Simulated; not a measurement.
# How YSe stores the work of compression

Method: DFT PBEsol, scalar-relativistic, plane waves, PAW. Settings: 420 eV cutoff, 12×12×12 k-mesh, Gaussian smearing of 0.10 eV, no spin polarisation.

Reference structure (relaxed):

```xyz
2
Lattice="0.0000 2.8445 2.8445 2.8445 0.0000 2.8445 2.8445 2.8445 0.0000" Properties=species:S:1:pos:R:3 pbc="T T T"
Y     0.0000    0.0000    0.0000
Se    2.8445    2.8445    2.8445
```

Cell and atoms were relaxed at each target pressure within the start's symmetry (Fm-3m), at zero temperature; other phases can be more stable under pressure. H = E + PV with P the target; E is the free energy at the smearing used, whose derivative the pressure is, per atom and counted from zero pressure. The mesh named is that at zero pressure; some other pressures ran on another.

A cell with an odd number of electrons and no spin polarisation is a metal by construction and may be lower with spin.

```
P (GPa) V (Å³/atom) E − E0 (meV) H − H0 (meV)
      0       23.015           0.0           0.0
      2       22.520           3.0         284.2
      5       21.867          17.1         699.6
     10       20.962          59.0        1367.4
     20       19.595         188.8        2634.8
     40       17.736         528.0        4956.1
```

Q: Thermodynamics gives dH/dP = V along a relaxed path. Integrate V over P by the trapezoid rule and compare with the computed enthalpies.

A: With 1 eV/Å³ = 160.22 GPa, each step adds the mean volume times ΔP / 160.22:
```
P (GPa)  ∫V dP (meV) H − H0 (meV) difference (meV)
      2        284.2         284.2               0.0
      5        699.8         699.6               0.2
     10       1368.1        1367.4               0.7
     20       2633.8        2634.8              -1.1
     40       4963.8        4956.1               7.8
```

V(P) curves upward, so the trapezoid rule runs high; integrating a smooth curve through the same points puts that excess at about 11.3 meV at 40 GPa, against the 7.8 meV found. What is left comes from the shape of V(P) between points this far apart, and from the mesh, the smearing and the stress tolerance.

Q: At 40 GPa, how much of the enthalpy change is stored energy and how much is the PV term?

A: E rises by 528 meV/atom and PV is 40 × 17.736 / 160.22 = 4428 meV/atom, so PV makes 89 % of ΔH. So between rival structures at high pressure a small difference in volume can outweigh the difference in energy: 1 % of this volume is worth 44.3 meV/atom at this pressure.

Q: What bulk modulus do the lowest pressures give?

A: From the pressures that the runs reached, -2.00 GPa (23.583 Å³) and 2.00 GPa (22.520 Å³), B = −ΔP/Δln V = 4.00 / 0.0461 = 87 GPa, a mean over that range.

Time and hardware: 7 of the runs behind this (inputs of 2 atoms) took 8.1 to 20 s of wall time each (median 9.1 s), on one thread of Arm Neoverse V1 (where recorded). Among them: PBEsol cell relaxation, 20 s. Launch command of the longest: `dft run input.yaml --threads 1 --pin off --max-ram 2560MiB --backend cpu --events-out ev --progress --plain --runs-dir out`. Some hosts were shared, so the times are rough. The program was a development build.
